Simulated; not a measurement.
TePd: the effect of functional

The system is TePd.

```
Te Pd
1.0
     4.15210    0.00000    0.00000
    -2.07605    3.59582    0.00000
     0.00000    0.00000    5.67190
Te Pd
2 2
Direct
  0.66667 0.33333 0.75000
  0.33333 0.66667 0.25000
  0.00000 0.00000 0.50000
  0.00000 0.00000 0.00000
```

Alike in all runs:

| Property | Result |
| --- | --- |
| Program | unnamed code |
| Task | band structure |
| Potentials or basis | all-electron LAPW, scalar-relativistic |
| Cutoff | 237 eV (chosen from the basis error) |
| Basis error allowed | 0.002 eV/atom |
| k mesh | 7 × 7 × 5 |
| Occupations | fermi-dirac, width 0.05 eV |
| Spin | no spin polarisation |

| functional | pressure (GPa) |
| --- | --- |
| PBEsol | ? |
| LDA | -3.4 |
| r2SCAN | 3.0 |

Question: What does the run with functional PBEsol give?

Answer: Pressure -0.7 GPa.

Cost: 3 timed runs behind this (inputs of 4 atoms) took 28 to 31 s of wall time each, on 2 threads of Arm Neoverse V1. The hosts were shared, so the times are rough. The program was a development build.
